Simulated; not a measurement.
A plane-wave DFT run (scalar-relativistic PAW potentials unless the input names others): input and command.

```yaml
crystal:
  lattice:
    - [-3.0759982064, 0.0, 0.0]
    - [-1.5379991032, -2.6638925888, 0.0]
    - [0.0, 0.0, 14.596]
  atoms:
    - { symbol: Si, position: [0.3333333333, 0.3333333333, 0.4521964922] }
    - { symbol: Si, position: [0.3333333333, 0.3333333333, 0.1063483146] }
    - { symbol: Si, position: [0.6666666667, 0.6666666667, 0.625120581] }
    - { symbol: Si, position: [0.6666666667, 0.6666666667, 0.2792724034] }
    - { symbol: C, position: [0.3333333333, 0.3333333333, 0.5853480406] }
    - { symbol: C, position: [0.3333333333, 0.3333333333, 0.239499863] }
    - { symbol: C, position: [0.6666666667, 0.6666666667, 0.0665757742] }
    - { symbol: C, position: [0.6666666667, 0.6666666667, 0.4124239518] }
basis:
  ecutwfc: 420
kpoints:
  mp_grid: { grid: [10, 10, 3] }
hamiltonian:
  xc: lda
  hubbard: { sites: [{ species: Si, l: f, u_eff: 4.0 }] }
scf:
  occupations: { method: gaussian, width: 0.05 }
  max_iter: 75
output:
  forces: true
  eigenvalues: true
  stress: true
```

```bash
dft run input.yaml --threads 2 --pin off --max-ram 5120MiB --backend cpu --events-out ev --progress --plain --runs-dir out
```

Question: Will this input run?

Answer: The program refuses it, because of a U on a shell that isn't there (hamiltonian.hubbard: not typed → {"sites": [{"species": "Si", "l": "f", "u_eff": 4.0}]}). Without that key it is accepted.

Abridged log:
```
Error: inconsistent input (hamiltonian.hubbard.sites[].l, hamiltonian.hubbard.sites[].shell): the file of Si doesn't list 4f, and it can't be added: PBE doesn't bind the shell 4f of the free atom, whose level lies at +1.08 eV. Type an atom or ion with it (hamiltonian.pseudopotentials.projection_atoms), take another file or name another shell
```